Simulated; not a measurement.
**SCF settings study, HgTe**

We look at HgTe: an experimental structure (space group F-43m), with 2 atoms per cell. Source: COD entry 1010945; the sample's temperature and pressure aren't taken into account, and it need not be the stable phase.

```
Hg Te
1.0
     0.00000    3.21500    3.21500
     3.21500    0.00000    3.21500
     3.21500    3.21500    0.00000
Hg Te
1 1
Direct
  0.00000 0.00000 0.00000
  0.75000 0.75000 0.75000
```

Numbers behind element symbols give the atom's place in this list.

Computed with DFT, PBE, PAW, plane waves, scalar-relativistic.

```
Plane-wave cutoff : 420 eV
k-point mesh      : 6×6×6 (Γ-centred)
Occupations       : Fermi–Dirac smearing, 0.02 eV
Valence electrons : 36
Spin              : off
```

The starting density is a sum of atomic densities corrected by a trained network, so it is already close to self-consistency.

Launched as:
```sh
dft run input.yaml --threads 2 --pin off --max-ram 5120MiB --backend cpu --events-out ev --progress --plain --runs-dir out
```

Machine: 2 threads of Arm Neoverse V2, on a shared host.

One run per row. The search for lower states is off throughout, and rows that name a mixer don't switch to direct minimisation unless they say so. “A, then B” is a new run with the settings A changed by B. Counts include iterations that the program adds to test a close or to solve more bands, and some failed runs stop two short of their limit.

```tsv
settings	iteration limit	outcome	wall time (s)	result against the default run
default SCF settings	default	converged in 6 iterations	1.5	reference
linear mixing, β 0.7, Kerker	70	converged in 15 iterations	1.4	the same free energy
Broyden, β 0.7, preconditioner local Kerker	70	converged in 5 iterations	0.94	the same free energy
Methfessel–Paxton smearing, width 0.15 eV	70	converged in 6 iterations	0.99	free energy shifted by -0.1 meV/atom, zero-width estimate shifted by -0.1 meV/atom
tetrahedron occupations	70	converged in 6 iterations	1.1	free energy shifted by +0.2 meV/atom, zero-width estimate shifted by +0.1 meV/atom
Gaussian smearing, width 0.8 eV	70	converged in 6 iterations	1	free energy shifted by -14.1 meV/atom, zero-width estimate shifted by +7.1 meV/atom, pressure 4.7 GPa against 4.6
linear mixing, β 0.3, no preconditioner	70	converged in 13 iterations	1.4	the same free energy
negative smearing width	default	input refused	0.02	invalid value for `scf.occupations.width`: must be finite and ≥ 0; got -0.1 eV
MSR1 mixing, preconditioner Kerker	70	converged in 7 iterations	1.1	the same free energy
Fermi–Dirac width 0.003 eV, no switch to direct minimisation	70	converged in 6 iterations	1.1	free energy shifted by +0.2 meV/atom, zero-width estimate shifted by +0.1 meV/atom
1 band beyond the filled ones	70	converged in 6 iterations	1.2	the same free energy
```

With the default settings (MSR1 mixing, preconditioner none) the run converges, with no gap on the k-mesh. At the default threshold and band count the same state takes 5 iterations at best (“Broyden, β 0.7, preconditioner local Kerker”) and 15 at worst (“linear mixing, β 0.7, Kerker”). 1 of 11 runs gave no result.
